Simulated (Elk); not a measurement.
## TlCl under changes of volume

One of the cells (28.179 Å³/atom); the others are scaled copies at fixed shape and fractional positions:

```
Tl Cl
1.0
     3.83400    0.00000    0.00000
     0.00000    3.83400    0.00000
     0.00000    0.00000    3.83400
Tl Cl
1 1
Cartesian
  0.0000 0.0000 0.0000
  1.9170 1.9170 1.9170
```

| Quantity | Value |
| --- | --- |
| Program | Elk 11.2.3 (patched build) |
| Functional | LDA |
| Potentials or basis | APW+lo converged |
| rgkmax | 10 |
| k mesh | 7 × 7 × 7 |
| Occupations | fermi-dirac, width 0.05 eV |
| Spin | no spin polarisation |

| volume (Å³/atom) | energy over the lowest point (meV/atom) | gap on the mesh (eV) |
| --- | --- | --- |
| 26.488 | 0.00 | 2.28 |
| 27.052 | ? | ? |
| 27.615 | 15.50 | 2.33 |
| 28.179 | 25.84 | 2.36 |
| 28.743 | 37.60 | 2.38 |
| 29.306 | 50.58 | 2.40 |
| 29.870 | 64.65 | 2.42 |

Q: What does the run at 27.052 Å³/atom give?

A: Energy over the lowest point 6.80 meV/atom; gap on the mesh 2.31 eV.

Worked out: A Birch-Murnaghan fit of order 3 (a polynomial in V^(-2/3)) to the other rows has no minimum within the range. It gives 6.82 meV/atom at 27.052 Å³/atom, against the run's 6.80. 

Energies are extrapolated to zero smearing.

Caveats: spin-orbit coupling is left out, which as a rule narrows the gap of such compounds by several tenths of an eV; an odd mesh through Γ misses points on the zone boundary, where band edges often lie.

Time and hardware: 7 timed runs behind this (LDA equation of state; inputs of 2 atoms) needed 36 to 41 s of wall time each (median 40 s), on 4 threads of Intel Xeon at 2.5 GHz (Skylake/Cascade Lake). Launch command: `OMP_NUM_THREADS=4 elk`. The hosts were shared, so the times are rough.
